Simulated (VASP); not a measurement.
TiCo3:

```
CELL_PARAMETERS angstrom
3.57100 0.00000 0.00000
0.00000 3.57100 0.00000
0.00000 0.00000 3.57100
ATOMIC_POSITIONS crystal
Co 0.50000 0.50000 0.00000
Co 0.50000 0.00000 0.50000
Co 0.00000 0.50000 0.50000
Ti 0.00000 0.00000 0.00000
```

```yaml
Program: VASP 6.6.1
Task: relaxation of cell and atoms
Functional: PBE
Potentials_or_basis: VASP PAW PBE potentials, release 64 (Co, Ti_sv)
Cutoff: 600 eV
k_mesh: 6 × 6 × 6
Occupations: fermi-dirac, width 0.05 eV
Spin: collinear spin, antiferromagnetic start
Starting_moments: "[2.0, -2.0, 2.0, -1.0] μB"
Hubbard_terms: Co d U = 4 eV, Ti d U = 4 eV
```

At the start: pressure 24.6 GPa; volume 11.38 Å³/atom.

Q: How do energy, volume and symmetry change on relaxing?

A: Over 9 steps the energy falls by 165.8 meV/atom and the volume is 13.60 Å³/atom (+19.5 %); space group P4/mmm (No. 123, to 0.05 Å); moment 0.36 μB per cell.

The path:
```tsv
step	energy change (eV)	largest force (eV/Å)	pressure (GPa)	volume (Å³)
1	0.0000	0.0000	24.63	45.54
2	-0.5394	0.0000	-5.56	58.06
3	-0.5996	0.0000	-0.06	54.44
4	-0.5997	0.0000	-0.36	54.63
5	-0.6317	0.0000	-0.46	54.67
6	-0.6626	0.0000	-0.48	54.68
7	-0.6628	0.0000	-0.53	54.69
8	-0.6631	0.0000	0.35	54.20
9	-0.6633	0.0000	0.03	54.40
```

Final structure:
```xyz
4
Lattice="3.6715 0.0000 0.0000 0.0000 4.0357 0.0000 0.0000 0.0000 3.6715" Properties=species:S:1:pos:R:3 pbc="T T T"
Co    1.8357    2.0178    0.0000
Co    1.8357    0.0000    1.8357
Co    0.0000    2.0178    1.8357
Ti    0.0000    0.0000    0.0000
```

Caveat: the volume moved by over 15 % at a fixed basis, so the end points are rough; the U is typed as a test and isn't derived for this compound.

Run time: the PBE+U cell relaxation behind this (4 atoms in its input) took 10 min (wall time) on one MPI rank of AMD EPYC 9R45 (Zen 5). Launch command: `mpirun -np 1 vasp_std > vasp.out`. The host was shared with other jobs.
